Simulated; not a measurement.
Input and command of a plane-wave DFT calculation:

```yaml
crystal:
  lattice:
    - [3.1152864652, 0.0, 0.0]
    - [0.0, 3.1152864652, 0.0]
    - [0.0, 0.0, 8.7686604219]
  atoms:
    - { symbol: Al, position: [0.4940456576, 0.5059543424, 0.25] }
    - { symbol: Al, position: [0.5059543424, 0.4940456576, 0.75] }
    - { symbol: Ga, position: [0.0453959396, 0.0453959396, 0.0] }
    - { symbol: Ga, position: [-0.0453959396, -0.0453959396, 0.5] }
    - { symbol: "N", position: [0.4670038537, -0.0007671443, 0.3700256628] }
    - { symbol: "N", position: [0.5329961463, 0.0007671443, 0.8700256628] }
    - { symbol: "N", position: [0.0007671443, 0.5329961463, 0.1299743372] }
    - { symbol: "N", position: [-0.0007671443, 0.4670038537, 0.6299743372] }
basis:
  ecutwfc: 420
kpoints:
  mp_grid: { grid: [8, 8, 4] }
hamiltonian:
  xc: lda
scf:
  occupations: { method: gaussian, width: 0.05 }
output:
  forces: true
  stress: true
  eigenvalues: true
```

```bash
dft run input.yaml --threads 2 --pin off --max-ram 5120MiB --backend cpu --events-out ev --progress --plain --runs-dir out
```

Processor: Arm Neoverse V2, 2 threads, on a host shared with other jobs.

Q: How long does it run, and how much memory does it take?

A: About 8.5 s on 2 threads of Arm Neoverse V2, with other jobs on the host, peak memory 0.39 GiB. It solves 34 bands at 63 k points (the mesh reduced by symmetry) with about 1677 plane waves, in 7 SCF iterations.
